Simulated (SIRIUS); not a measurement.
# MnI2 under changes of volume

One of the cells (34.071 Å³/atom); the others are scaled copies at fixed shape and fractional positions:

```
CELL_PARAMETERS angstrom
4.16000 0.00000 0.00000
-2.08000 3.60267 0.00000
0.00000 0.00000 6.82000
ATOMIC_POSITIONS crystal
I 0.66667 0.33333 0.75000
I 0.33333 0.66667 0.25000
Mn 0.00000 0.00000 0.00000
```

| Item | Value |
| --- | --- |
| Program | SIRIUS 7.12.0 |
| Functional | PBEsol |
| Potentials or basis | PseudoDojo 0.4.1 PBEsol standard (scalar relativistic) |
| Cutoff | 1307 eV |
| Density cutoff | 5227 eV |
| k mesh | 7 × 7 × 4 |
| Occupations | fermi-dirac, width 0.05 eV |
| Spin | collinear spin, ferromagnetic start |
| Starting moments | [0.0, 0.0, 4.0] μB |

| volume (Å³/atom) | energy over the lowest point (meV/atom) | pressure (GPa) | largest force (eV/Å) |
| --- | --- | --- | --- |
| 32.026 | 0.00 | -0.5 | 0.239 |
| 32.708 | ? | ? | ? |
| 33.389 | 10.15 | -1.8 | 0.428 |
| 34.071 | 19.09 | -2.4 | 0.511 |
| 34.752 | 30.23 | -2.9 | 0.588 |
| 35.433 | 43.31 | -3.3 | 0.660 |
| 36.115 | 58.10 | -3.7 | 0.725 |

What does the run at 32.708 Å³/atom give?

Energy over the lowest point 3.68 meV/atom; pressure -1.2 GPa; largest force 0.337 eV/Å.

Worked out: A Birch-Murnaghan fit of order 3 (a polynomial in V^(-2/3)) to the other rows has its minimum at 31.58 Å³/atom, just outside them, with B0 = V·E''(V) = 37 GPa and B' = 4.7 at fixed shape and positions, which overstates the stiffness. It gives 3.68 meV/atom at 32.708 Å³/atom, against the run's 3.68, and -dE/dV = -1.2 GPa, against -1.2.

Energies are extrapolated to zero smearing.

Caveats: the cell's inner coordinates are idealised or old, which leaves forces on the atoms; this functional lacks dispersion, which binds the layers, so the pressure and a relaxed spacing across them are unreliable.

Timing: 7 timed runs behind this (PBEsol single point; inputs of 3 atoms) needed 99 s to 2 min of wall time each (median 1.8 min), on 4 threads of AMD EPYC 9R45 (Zen 5). The hosts were shared with other jobs.
